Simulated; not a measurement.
**Ge₂Pt: a sublattice moved along a line**

Theory: DFT PBE, scalar-relativistic, plane waves, PAW. Cutoff 420 eV, Γ-centred 8×8×16 k-points, Gaussian smearing of 0.15 eV. Spin–orbit coupling is left out, which can shift energies with elements as heavy as these. No spin polarisation. Energies are free energies at this smearing, counted from the undisturbed cell; pressure is positive in compression.

The starting cell (relaxed at this level; it needn't be the usual structure):

```
Ge Pt
1.0
     5.82482    0.00000    0.00000
     0.00000    6.27297    0.00000
     0.00000    0.00000    2.99810
Ge Pt
4 2
Direct
  0.16929 0.62766 0.00000
  0.83071 0.37234 0.00000
  0.33071 0.12766 0.50000
  0.66929 0.87234 0.50000
  0.00000 0.00000 0.00000
  0.50000 0.50000 0.50000
```

Every Ge atom is moved by x along the Cartesian unit vector (-0.389, 0.921, 0.000); the cell and all other atoms stay fixed. The cell is metallic on the mesh throughout.

```tsv
x (Å)	ΔE (meV/cell)	force along x on the moved atoms (eV/Å)	pressure (GPa)
-0.2000	402.8	4.17	2.4
-0.1000	98.1	1.98	0.6
0.0000	0.0	0.00	0.0
0.0500	?	?	0.2
0.0750	?	-1.47	?
0.1250	154.1	-2.50	1.0
0.1500	223.2	-3.03	1.4
0.1750	305.9	-3.59	1.8
```

By symmetry 0.2000 repeats -0.2000, -0.1500 repeats 0.1500, 0.1000 repeats -0.1000, -0.0500 repeats 0.0500 in energy; the slope of the energy along the path changes sign there.

(1) Give the withheld values.

Answers

(1) ΔE (meV/cell) at x (Å) = 0.0500: 24.4; force along x on the moved atoms (eV/Å) at x (Å) = 0.0500: -0.98; ΔE (meV/cell) at x (Å) = 0.0750: 55.0; pressure (GPa) at x (Å) = 0.0750: 0.4.

Cost: 8 runs of about 5.8 core-minutes in all, on AMD EPYC 9R45 (Zen 5) (shared hosts).